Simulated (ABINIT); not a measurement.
A run of ABINIT 10.8.3 (patched build) is set up as follows.

The input run.abi:

```
# Pseudopotentials
pp_dirpath "./"
pseudos "Bi.GGA_PBE-JTH.xml, Te.GGA_PBE-JTH.xml"

# Structure
acell 3*1.0
rprim
     0.0000000000     6.1132640132     6.1132640132
     6.1132640132     0.0000000000     6.1132640132
     6.1132640132     6.1132640132     0.0000000000
ntypat 2
znucl 83 52
natom 2
typat 1 2
xred
     0.0000000000     0.0000000000     0.0000000000
     0.5000000000     0.5000000000     0.5000000000
chkprim 0
chksymtnons 0
tolsym 1.0e-6

# Plane-wave basis
ecut 22.0
pawecutdg 44.0
pawxcdev 0

# k points
kptopt 1
ngkpt 7 7 7
nshiftk 1
shiftk 0.0 0.0 0.0

# Exchange and correlation
ixc -116133

# Bands and occupations
nband 15
occopt 3
tsmear 0.05 eV

# SCF cycle
nstep 100
tolvrs 1.0e-9

# Output
iomode 3
prtwf 0
prtden 0
prteig 0
prtebands 0
enunit 1

# Relaxation
ionmov 2
ntime 60
tolmxf 5.0e-5
optcell 2
dilatmx 1.08
ecutsm 0.5
strtarget 3*-6.797862e-04 3*0.0
```

Potentials or basis: JTH PAW PBE v2.0.

Launch:

```sh
$ abinit run.abi > log 2>&1
```

Predict the space group after relaxing (to 0.05 Å).

Fm-3m (No. 225).

Estimate the relaxed cell.

a = 4.199 Å, b = 4.199 Å, c = 4.199 Å, α = 60.00°, β = 60.00°, γ = 60.00°.

Predict the band gap on the k mesh.

none (metal or under the smearing width).

The path:
| step | energy change (eV) | largest force (eV/Å) | pressure (GPa) | volume (Å³) |
| --- | --- | --- | --- | --- |
| 1 | 0.0000 | 0.0000 | -1.59 | 67.71 |
| 2 | 0.0028 | 0.0000 | 2.01 | 63.34 |
| 3 | 1.1107 | 0.0000 | 28.99 | 49.37 |
| 4 | 0.5755 | 0.0000 | 18.24 | 53.05 |
| 5 | 0.6530 | 0.0000 | 19.88 | 52.40 |
| 6 | 0.6590 | 0.0000 | 20.00 | 52.35 |

Caveat: the volume moved by over 15 %; the PAW data sets were made with another functional, which shifts forces and pressure a little; spin-orbit coupling is left out, which moves the levels of the heavy elements.

Timing: the PBEsol cell relaxation behind this (2 atoms in its input) took 4.8 min on one thread of Intel Xeon Platinum 8259CL (Skylake/Cascade Lake). The host was shared, so the time is rough.
